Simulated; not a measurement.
A run of the program is set up as follows.

Contents of input.yaml:

```yaml
crystal:
  lattice:
    - [6.3464495577, 0.0, 0.0]
    - [0.0, 3.49421554, 0.0]
    - [-0.5490254083, 0.0, 14.8561586148]
  atoms:
    - { symbol: Te, position: [0.06308657, 0.5, 0.40139181] }
    - { symbol: Te, position: [0.93626097, 0.0, 0.59892358] }
    - { symbol: Te, position: [0.56720469, 0.0, 0.36206281] }
    - { symbol: Te, position: [0.43253951, 0.5, 0.63827401] }
    - { symbol: Te, position: [0.09104745, 0.0, 0.13792275] }
    - { symbol: Te, position: [0.90945389, 0.5, 0.86175202] }
    - { symbol: Te, position: [0.58109276, 0.5, 0.09854983] }
    - { symbol: Te, position: [0.41934698, 0.0, 0.90115399] }
    - { symbol: Mo, position: [0.31968622, 0.0, 0.50682682] }
    - { symbol: Mo, position: [0.6797845, 0.5, 0.49352002] }
    - { symbol: Mo, position: [0.1814915, 0.5, 0.00653163] }
    - { symbol: Mo, position: [0.81900395, 0.0, 0.99308972] }
hamiltonian:
  xc: pbe
  pseudopotentials: { kind: paw }
kpoints:
  mp_grid: { grid: [3, 6, 2] }
scf:
  occupations: { method: fermi_dirac, width: 0.05 }
output:
  forces: true
  stress: true
  eigenvalues: true
relax:
  f_tol: 0.01
  max_steps: 40
  cell: { stress_tol: 0.05, p_target: 30.0 }
```

Potentials or basis: built-in PAW.

The run is started by

```bash
$ dft run input.yaml --threads 4 --pin off --max-ram 11264MiB --backend cpu --events-out ev --progress --plain --runs-dir out
```

Task: Predict the relaxed cell.

Result: a = 6.002 Å, b = 3.248 Å, c = 12.093 Å, α = 90.00°, β = 97.41°, γ = 90.00°.

Task: Estimate the relaxed volume.

Result: 19.48 Å³/atom.

Task: What does it give for the band gap on the k mesh?

Result: None (metal or under the smearing width).

Task: What does it give for the space group after relaxing (to 0.05 Å)?

Result: P2_1/m (No. 11).

Final structure:
```
Te Mo
1.0
     5.99732    0.00000   -0.23953
     0.00000    3.24785    0.00000
    -1.07953    0.00000   12.04510
Te Mo
8 4
Direct
  0.03338 0.50000 0.38113
  0.96662 0.00000 0.61886
  0.54325 0.00000 0.33145
  0.45675 0.50000 0.66855
  0.10513 0.00000 0.16958
  0.89487 0.50000 0.83042
  0.60505 0.50000 0.11881
  0.39495 0.00000 0.88119
  0.31557 0.00000 0.50462
  0.68443 0.50000 0.49537
  0.18905 0.50000 0.01033
  0.81095 0.00000 0.98967
```

Caveat: the volume moved by over 15 %; this functional lacks dispersion, which binds the layers, so the pressure and a relaxed spacing across them are unreliable. Spin-orbit coupling is left out, which matters for the levels of Te.

A run of the PBE cell relaxation behind this (12 atoms in its input) took 3.6 min of wall time on 4 threads of Arm Neoverse V1, with a peak memory of 1.2 GiB. The host was shared with other jobs. The program was a development build.
